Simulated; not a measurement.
# TiO2 (I4/m): a series of runs, part 2 of 2

### Step 3. Relaxation of cell and atoms, PBE+D4

input.yaml

```yaml
crystal:
  lattice:
    - [-4.3507577183, 4.3507577183, 1.8875555959]
    - [4.3507577183, -4.3507577183, 1.8875555959]
    - [4.3507577183, 4.3507577183, -1.8875555959]
  atoms:
    - { symbol: Ti, position: [0.292281705, 0.997144755, 0.28942646] }
    - { symbol: Ti, position: [0.002855245, 0.292281705, 0.29513695] }
    - { symbol: Ti, position: [0.997144755, 0.707718295, 0.70486305] }
    - { symbol: Ti, position: [0.707718295, 0.002855245, 0.71057354] }
    - { symbol: O, position: [0.498863825, 0.849215285, 0.34807911] }
    - { symbol: O, position: [0.16166202, 0.1596026, 0.32126462] }
    - { symbol: O, position: [0.150784715, 0.498863825, 0.64964854] }
    - { symbol: O, position: [0.1596026, 0.83833798, 0.99794058] }
    - { symbol: O, position: [0.8403974, 0.16166202, 0.00205942] }
    - { symbol: O, position: [0.849215285, 0.501136175, 0.35035146] }
    - { symbol: O, position: [0.83833798, 0.8403974, 0.67873538] }
    - { symbol: O, position: [0.501136175, 0.150784715, 0.65192089] }
hamiltonian:
  xc: pbe
  pseudopotentials: { kind: paw }
  dispersion: d4
kpoints:
  mp_grid: { grid: [8, 8, 8] }
scf:
  occupations: { method: fermi_dirac, width: 0.05 }
output:
  forces: true
  stress: true
  eigenvalues: true
  write_density: true
  write_potential: true
  elf: true
  volumetric_format: npy
relax:
  f_tol: 0.01
  max_steps: 40
  cell: { stress_tol: 0.05 }
```

Potentials or basis: built-in PAW.

Command:

```console
> dft run input.yaml --threads 4 --pin off --max-ram 11264MiB --backend cpu --events-out ev --progress --plain --runs-dir out
```

Log:

```text
Warning: RAYON_NUM_THREADS=4 ignored (pool sized by the plan → 4); use --threads N
Engine: dft, x86_64-unknown-linux-gnu
Pseudopotentials: kind: paw
Pseudopotential: Ti, paw, valence charge 12, recommended cutoff 420 eV (normal), Ti.paw
Pseudopotential: O, paw, valence charge 6, recommended cutoff 420 eV (normal), O.paw
Functional definition: PBE
  parameter kappa = 0.804
  parameter beta = 0.06672455060314922
  exchange = pbe_x(kappa = kappa, mu = beta*pi^2/3)
  correlation = pbe_c(beta = beta)
Crystal: 12 atoms, lattice volume = 142.919 Å³
Basis set: ecut = 420 eV, 2795 PW (Γ), exchange–correlation on 90×90×90 points (8 copies of the dense FFT grid, shifted against one another)
Bands: 60, of which v1, the nominal top of the filled ones, is band 48 counted from 1 (47 counted from 0)
Symmetry: 8 space group operations
Space group: I4/m (ITA 87), of the structure as read, at distance tolerance 5.2e-5 Å
k-points: 78 of 512
Non-local potential: Ti, projectors of the file, l = 0: 3, l = 1: 2, l = 2: 3, l = 3: 1
Non-local potential: O, projectors of the file, l = 0: 2, l = 1: 2, l = 2: 1
[... 212 lines left out ...]
        0.000000       0.000000      -0.011041
  P = ⅓ Tr σ = 0.0046 GPa (0.046 kbar)
--- Band table (eV; the first three rows and the last of 78) ---
  k-point 0: bands = ["-49.5290", "-49.5118", "-49.5118", "-49.4971", "-25.9865", "-25.9621", "-25.9479", "-25.9479", "-25.7852", "-25.7734", "-25.7497", "-25.7497", "-25.7439", "-25.7439", "-25.7225", "-25.7053", "-11.0339", "-10.1484", "-10.1484", "-9.8602", "-9.5245", "-9.4648", "-9.2416", "-9.2416", "2.1648", "2.4911", "2.6333", "2.8937", "2.8937", "3.0607", "3.5262", "3.6134", "3.9174", "3.9174", "3.9286", "3.9286", "4.7624", "4.7624", "4.9286", "5.0043", "5.2692", "5.2692", "5.3357", "5.4404", "5.8070", "5.8424", "5.8424", "6.0237", "8.6967", "9.8408", "9.8408", "9.8791", "10.2236", "10.2236", "10.5680", "11.1290", "11.4644", "11.5964", "11.5964", "11.6537"]
  k-point 1: bands = ["-49.5287", "-49.5121", "-49.5116", "-49.4973", "-25.9834", "-25.9609", "-25.9462", "-25.9410", "-25.7858", "-25.7772", "-25.7568", "-25.7493", "-25.7444", "-25.7433", "-25.7255", "-25.7048", "-11.0192", "-10.1537", "-10.1373", "-9.8610", "-9.5312", "-9.4740", "-9.2519", "-9.2380", "2.1828", "2.4911", "2.5732", "2.8746", "3.0175", "3.0573", "3.4883", "3.5034", "3.9113", "3.9371", "3.9432", "4.0839", "4.6987", "4.7528", "4.8558", "5.0571", "5.1996", "5.3271", "5.3462", "5.4672", "5.7591", "5.7930", "5.8531", "6.0700", "8.7395", "9.8005", "9.8048", "9.8616", "10.2271", "10.3410", "10.5380", "11.1815", "11.4192", "11.5712", "11.6177", "11.6854"]
  k-point 2: bands = ["-49.5280", "-49.5128", "-49.5109", "-49.4980", "-25.9776", "-25.9592", "-25.9365", "-25.9230", "-25.7891", "-25.7871", "-25.7762", "-25.7480", "-25.7457", "-25.7419", "-25.7321", "-25.7035", "-10.9820", "-10.1679", "-10.1093", "-9.8631", "-9.5567", "-9.4852", "-9.2777", "-9.2311", "2.2297", "2.4911", "2.5138", "2.8248", "3.0503", "3.2437", "3.3812", "3.4022", "3.8715", "3.9604", "3.9997", "4.3415", "4.5863", "4.7225", "4.7339", "5.0415", "5.1375", "5.3776", "5.4185", "5.5234", "5.6337", "5.7693", "5.8594", "6.0999", "8.8626", "9.6884", "9.6960", "9.9202", "10.2677", "10.4608", "10.5541", "11.2928", "11.3335", "11.5443", "11.6488", "11.7246"]
  k-point 77: bands = ["-49.5248", "-49.5119", "-49.5119", "-49.5011", "-25.9224", "-25.9030", "-25.9030", "-25.8895", "-25.8269", "-25.8026", "-25.8003", "-25.8003", "-25.7928", "-25.7436", "-25.7436", "-25.6982", "-10.8196", "-10.0970", "-10.0970", "-9.8729", "-9.5799", "-9.5799", "-9.4492", "-9.2071", "2.4014", "2.4900", "2.5610", "2.7303", "2.7303", "3.2785", "3.6655", "3.8775", "3.8775", "4.0358", "4.1915", "4.1915", "4.2585", "4.6161", "4.6161", "4.7310", "5.1338", "5.2353", "5.4479", "5.4479", "5.6353", "5.6914", "5.6914", "6.6658", "9.6343", "9.6343", "9.7306", "9.8271", "9.9135", "10.6072", "10.6072", "10.9494", "11.4075", "11.5726", "11.5726", "11.7686"]
--- Relaxed structure (11 steps of the walk, 10 accepted, 2 SCFs on fresh bases) ---
  F+E_penalty+E_count = -14556.78213122 eV   max|allowed force component| = 2.381e-3 eV/Å   (the final SCF, on the basis selected at the relaxed cell)
  cell:  # Å, volume = 143.7103 Å³
    - [-4.37957779876083, 4.37957779876083, 1.8731104147789417]
    - [4.37957779876083, -4.37957779876083, 1.8731104147789417]
    - [4.37957779876083, 4.37957779876083, -1.8731104147789417]
  atoms:
    - { symbol: Ti, position: [0.28996051336811, 0.9878969356650891, 0.27785744903319876] }
    - { symbol: Ti, position: [0.01210306433491116, 0.28996051336810996, 0.3020635777030211] }
    - { symbol: Ti, position: [0.9878969356650891, 0.7100394866318904, 0.6979364222969793] }
    - { symbol: Ti, position: [0.7100394866318904, 0.012103064334911168, 0.7221425509668015] }
    - { symbol: O, position: [0.4936644833541976, 0.847643815245759, 0.34130829859995676] }
    - { symbol: O, position: [0.16273157140618028, 0.1559618985559051, 0.31869346996208536] }
    - { symbol: O, position: [0.15235618475424106, 0.49366448335419777, 0.6460206681084388] }
    - { symbol: O, position: [0.15596189855590512, 0.83726842859382, 0.9932303271497249] }
    - { symbol: O, position: [0.844038101444095, 0.16273157140618016, 0.0067696728502751324] }
    - { symbol: O, position: [0.847643815245759, 0.5063355166458023, 0.35397933189156144] }
    - { symbol: O, position: [0.8372684285938198, 0.844038101444095, 0.6813065300379149] }
    - { symbol: O, position: [0.5063355166458025, 0.15235618475424106, 0.6586917014000435] }
```

rho_z.tsv:

```text
# z_ang	rho[e/angstrom^3]
# format = dft-planar-average/11
# lattice	-4.379577799	4.379577799	1.873110415
# lattice	4.379577799	-4.379577799	1.873110415
# lattice	4.379577799	4.379577799	-1.873110415
# sites	12
# site	22	4.273565175	-1.839768545	1.873110415
# site	22	2.539809254	0.106012624	-0.000000000
# site	22	1.839768545	4.273565175	1.873110415
# site	22	0.106012624	6.219346344	0.000000000
# site	8	3.045066270	-0.055493776	1.873110415
# site	8	1.366094537	1.425391155	0.000000000
# site	8	4.324084023	1.334511529	-0.000000000
# site	8	7.333764443	1.366094537	0.000000000
# site	8	-2.954186644	3.013483262	1.873110415
# site	8	0.055493776	3.045066270	1.873110415
# site	8	3.013483262	2.954186644	1.873110415
# site	8	1.334511529	4.435071575	-0.000000000
0.000000	5.901978e-1
0.143793	5.555653e-1
0.287587	4.633510e-1
0.431380	3.468073e-1
0.575173	2.458872e-1
0.718967	1.817434e-1
[... 37 lines left out ...]
6.183112	4.633510e-1
6.326906	5.555653e-1
```

v_z.tsv:

```text
# z_ang	v_es[eV]	v_tot[eV]
# format = dft-planar-average/11
# xc	pbe
# density_cutoff_ev	1680
# datasets	Ti=:simpson_from_first_knot:soft	O=:simpson_from_first_knot:soft
# lattice	-4.379577799	4.379577799	1.873110415
# lattice	4.379577799	-4.379577799	1.873110415
# lattice	4.379577799	4.379577799	-1.873110415
# sites	12
# site	22	4.273565175	-1.839768545	1.873110415
# site	22	2.539809254	0.106012624	-0.000000000
# site	22	1.839768545	4.273565175	1.873110415
# site	22	0.106012624	6.219346344	0.000000000
# site	8	3.045066270	-0.055493776	1.873110415
# site	8	1.366094537	1.425391155	0.000000000
# site	8	4.324084023	1.334511529	-0.000000000
# site	8	7.333764443	1.366094537	0.000000000
# site	8	-2.954186644	3.013483262	1.873110415
# site	8	0.055493776	3.045066270	1.873110415
# site	8	3.013483262	2.954186644	1.873110415
# site	8	1.334511529	4.435071575	-0.000000000
0.000000	7.857431e0	-5.153135e-1
0.143793	8.112825e0	-1.669028e-1
0.287587	8.790742e0	7.355630e-1
0.431380	9.640261e0	1.882870e0
0.575173	1.045265e1	3.031907e0
0.718967	1.076660e1	3.600968e0
[... 37 lines left out ...]
6.183112	8.790742e0	7.355630e-1
6.326906	8.112825e0	-1.669028e-1
```

Run time: 2.2 min. Hardware: 4 threads of Intel Xeon Platinum 8488C (Sapphire Rapids), shared host; peak memory 0.96 GiB.

What came out:

| Property | Result |
| --- | --- |
| Free energy | -14556.7821 eV |
| Relaxed volume | 11.98 Å³/atom |
| Relaxed cell | a = 6.471 Å, b = 6.471 Å, c = 6.471 Å, α = 94.81°, β = 94.81°, γ = 146.35° |
| Space group after relaxing (to 0.05 Å) | I4/m (No. 87) |
| Energy gained by relaxing | 1.4 meV/atom |
| Ionic steps | 12 |
| Pressure after relaxing | 0.0 GPa |
| Band gap on the k mesh | 2.03 eV, indirect (least direct gap 2.67 eV) |

Forces in eV/Å, atoms in the order of the input:
```
Ti   0.000  0.002  0.000
Ti   0.002  0.000  0.000
Ti  -0.002  0.000  0.000
Ti   0.000 -0.002  0.000
O    0.001  0.000  0.000
O    0.001  0.000  0.000
O    0.000 -0.001  0.000
O    0.000  0.001  0.000
O    0.000 -0.001  0.000
O    0.000  0.001  0.000
O   -0.001  0.000  0.000
O   -0.001  0.000  0.000
```

Step by step:
| step | energy change (eV) | largest force (eV/Å) | volume (Å³) |
| --- | --- | --- | --- |
| 1 | 0.0000 | 0.2648 | 142.92 |
| 2 | -0.0053 | 0.1243 | 143.26 |
| 3 | -0.0084 | 0.0204 | 143.40 |
| 4 | -0.0080 | 0.0672 | 143.62 |
| 5 | -0.0091 | 0.0304 | 143.53 |
| 6 | -0.0109 | 0.0422 | 143.53 |
| 7 | -0.0130 | 0.0061 | 143.62 |
| 8 | -0.0166 | 0.0062 | 143.62 |
| 9 | -0.0159 | 0.0038 | 143.81 |
| 10 | -0.0165 | 0.0075 | 143.67 |
| 11 | -0.0163 | 0.0024 | 143.71 |
| 12 | -0.0167 | 0.0024 | 143.71 |

Final structure:
```cif
data_structure
_symmetry_space_group_name_H-M 'P 1'
_symmetry_Int_Tables_number 1
_cell_length_a 6.4707
_cell_length_b 6.4707
_cell_length_c 6.4707
_cell_angle_alpha 94.807
_cell_angle_beta 94.807
_cell_angle_gamma 146.347
_cell_volume 143.71
loop_
_atom_site_label
_atom_site_type_symbol
_atom_site_fract_x
_atom_site_fract_y
_atom_site_fract_z
_atom_site_occupancy
Ti1 Ti 0.28996 0.98790 0.27786 1
Ti2 Ti 0.01210 0.28996 0.30206 1
Ti3 Ti 0.98790 0.71004 0.69794 1
Ti4 Ti 0.71004 0.01210 0.72214 1
O1 O 0.49366 0.84764 0.34131 1
O2 O 0.16273 0.15596 0.31869 1
O3 O 0.15236 0.49366 0.64602 1
O4 O 0.15596 0.83727 0.99323 1
O5 O 0.84404 0.16273 0.00677 1
O6 O 0.84764 0.50634 0.35398 1
O7 O 0.83727 0.84404 0.68131 1
O8 O 0.50634 0.15236 0.65869 1
```

Caveat: the plane-wave basis is chosen anew once the cell has moved, so the energies of steps on either side of that aren't comparable; the pressure holds a Pulay correction of +0.6 GPa for the finite cutoff.
